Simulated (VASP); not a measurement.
# Settings for SiO₂: relaxation of the atoms

SiO₂, P1 (no. 1), 9 atoms in the cell. PBE, relaxation of the atoms; PAW potentials Si, O (PBE set). VASP 6.6.1.

Wanted: energy within 1 meV/atom; two shortest distances of each atom within 0.01 Å.

POSCAR:
```
SiO2
1.0
    4.9165578074      0.0000000000      0.0000000000
   -2.4582789037      4.2578639604      0.0000000000
    0.0000000000      0.0000000000      5.4316252501
Si O
3 6
Direct
    0.4871180000      0.0109080000      0.6683960000
    0.5269690000      0.5434720000      0.0032080000
    0.0039270000      0.4757930000      0.3354980000
    0.7425810000      0.1425400000      0.4566690000
    0.8505240000      0.5817900000      0.1102120000
    0.4286260000      0.2667460000      0.7792980000
    0.2622150000      0.4064530000      0.2121050000
    0.6003110000      0.8740570000      0.8915090000
    0.0977300000      0.6982420000      0.5431050000
```

The series start from Force threshold EDIFFG (eV/Å): -0.02; Electronic threshold EDIFF (eV): 1e-6; Relaxation method: conjugate gradient, POTIM 0.5; Mixing and least electronic steps: default. Each series keeps the choices made before it, and each single choice may use up half of a tolerance.

## Force threshold EDIFFG (eV/Å)

| Force threshold EDIFFG (eV/Å) | Energy less reference (meV/atom) | Two shortest distances of each atom, largest deviation (Å) |
|---|---|---|
| -0.1 | 0.4 | 0.004 |
| -0.05 | 0.1 | 0.001 |
| -0.03 | 0.1 | 0.001 |
| -0.02 | 0.0 | 0.001 |
| -0.01 | 0.0 | 0.000 |
| -0.005 | 0.0 | 0.000 |
| -0.002 (reference) | 0.0 | 0.000 |

Chosen: -0.1, the loosest value from which every tighter one stays within half of the tolerance.

## Electronic threshold EDIFF (eV)

| Electronic threshold EDIFF (eV) | Energy less reference (meV/atom) | Two shortest distances of each atom, largest deviation (Å) | Time (s) |
|---|---|---|---|
| 0.001 | -0.2 | 0.002 | 46 |
| 0.0001 | -0.1 | 0.002 | 44 |
| 1e-5 | 0.0 | 0.000 | 44 |
| 1e-6 | 0.0 | 0.000 | 46 |
| 1e-7 (reference) | 0.0 | 0.000 | 57 |

Chosen: 0.001.

## Relaxation method

| Relaxation method | Energy less reference (meV/atom) | Two shortest distances of each atom, largest deviation (Å) | Time (s) |
|---|---|---|---|
| conjugate gradient, POTIM 0.5 | 0.0 | 0.000 | 46 |
| conjugate gradient, POTIM 0.2 | 0.2 | 0.002 | 24 |
| conjugate gradient, POTIM 1.0 | 0.2 | 0.002 | 37 |
| quasi-Newton, POTIM 0.5 | 0.4 | 0.005 | 28 |
| quasi-Newton, POTIM 0.3, 10 steps kept | 0.0 | 0.001 | 24 |
| quasi-Newton, POTIM 0.5, at least 5 electronic steps | 0.4 | 0.004 | 29 |
| damped dynamics, POTIM 0.2, SMASS 0.4 | -0.1 | 0.002 | 65 |
| damped dynamics, POTIM 0.4, SMASS 0.8 | crashed | crashed | 38 |
| velocity quench, POTIM 0.1 | 0.3 | 0.002 | 21 |

Chosen: velocity quench, POTIM 0.1, the fastest of those that stay within half of the tolerance.

VASP's message at the runs that stop: ERROR FEXCP: supplied Exchange-correletion table is too small, maximal index : 4138.

## Mixing and least electronic steps

| Mixing and least electronic steps | Energy less reference (meV/atom) | Two shortest distances of each atom, largest deviation (Å) | SCF iterations | Time (s) |
|---|---|---|---|---|
| default | 0.0 | 0.000 | 48 | 21 |
| MAXMIX 40 | -0.1 | 0.001 | 47 | 24 |
| NELMIN 4 | -0.1 | 0.002 | 59 | 23 |
| NELMIN 4, MAXMIX 40 | -0.1 | 0.001 | 58 | 26 |
| ALGO Fast | -0.1 | 0.003 | 52 | 23 |

Chosen: default; no other choice that stays within half of the tolerance saves 30 % of the time.

## All choices together

| Input | Energy less reference (meV/atom) | Two shortest distances of each atom, largest deviation (Å) | Time (s) |
|---|---|---|---|
| program defaults (naive) | 0.2 | 0.003 | 39 |
| chosen settings | 0.5 | 0.003 | 21 |
| reference settings throughout | 0.0 | 0.000 | 147 |

The tolerance is met.

## The input

INCAR:
```
SYSTEM = SiO2
ALGO = Normal
EDIFF = 0.001
EDIFFG = -0.1
ENCUT = 500
IBRION = 3
ISIF = 2
ISMEAR = 0
KPAR = 8
LASPH = .TRUE.
LCHARG = .FALSE.
LREAL = .FALSE.
LWAVE = .FALSE.
NELM = 100
NSW = 150
POTIM = 0.1
PREC = Normal
SIGMA = 0.05
```

KPOINTS:
```
k-points
0
Gamma
  4 4 3
```

Commands:
```
cat potpaw_PBE.64/Si/POTCAR potpaw_PBE.64/O/POTCAR > POTCAR
mpirun -np 8 vasp_std > vasp.out
```

The naive input happens to agree within the tolerance here, in 39 s.

Limits: the start was distorted on purpose (atoms moved at random), so the space group given is the start's and not the crystal's.

The chosen input took VASP 6.6.1 21 s on 8 cores (Intel Xeon 6975P-C (Granite Rapids)), a shared host.

## An input that fails: ionic step far too long

VASP's message: internal error in: us.F  at line: 1398 internal ERROR SETYLM_AUG: 53 -50 24 24 52 1 -51 If you are not a developer, you should not encounter this problem. Please submit a bug report.

Changes against the starting input:
```
- NELM = 100
- IBRION = 2
- NSW = 150
- POTIM = 0.5
+ NELM = 60
+ IBRION = 3
+ NSW = 30
+ POTIM = 5.0
+ SMASS = 0.4
```
